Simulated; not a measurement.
Fe:

```
Fe
1.0
     2.41537    0.00000    0.00000
     1.20126    2.35867    0.00000
     0.00726   -0.00016    4.27309
Fe
2
Direct
  0.13700 0.22948 0.25000
  0.86300 0.77052 0.75000
```

This isn't the form of Fe at room conditions, which is bcc.

Base run:

| Quantity | Value |
| --- | --- |
| Program | unnamed code |
| Functional | PBEsol |
| Potentials or basis | all-electron LAPW, scalar-relativistic |
| Cutoff | 328 eV |
| Density cutoff | 1310 eV |
| Basis error allowed | 0.001 eV/atom |
| k mesh | 12 × 11 × 6 |
| Occupations | fermi-dirac, width 0.05 eV |
| Spin | collinear spin, ferromagnetic start |
| Starting moments | [3.0, 3.0] μB |

Its results: band gap on the k mesh none (metal or under the smearing width); pressure -11.9 GPa; net moment 5.00 μB per cell; site moments Fe +2.54 μB; largest force 0.072 eV/Å.

The run is repeated on the same cell with these changes: hubbard terms from none to Fe d U = 2 eV. What comes out?

Band gap on the k mesh none (metal or under the smearing width); pressure -1.6 GPa; net moment 5.63 μB per cell; site moments Fe +2.87 μB; largest force 0.035 eV/Å.

Caveats: the magnetic state may not be the lowest (some runs); U is the effective U less J, on atomic orbitals that reach past the spheres (some runs); the U is typed as a test and isn't derived for this compound (some runs).

Not every run made on this cell is shown here.

Run times: of two timed runs behind this (inputs of 2 atoms), the shorter needed 49 s of wall time and the longer 1.8 min, on 2 threads of Intel Xeon 6975P-C (Granite Rapids). Launch command: `dft run input.yaml --threads 2 --pin off --max-ram 6144MiB --backend cpu --events-out ev --progress --plain --runs-dir out`. The hosts were shared, so the times are rough. The program was a development build.
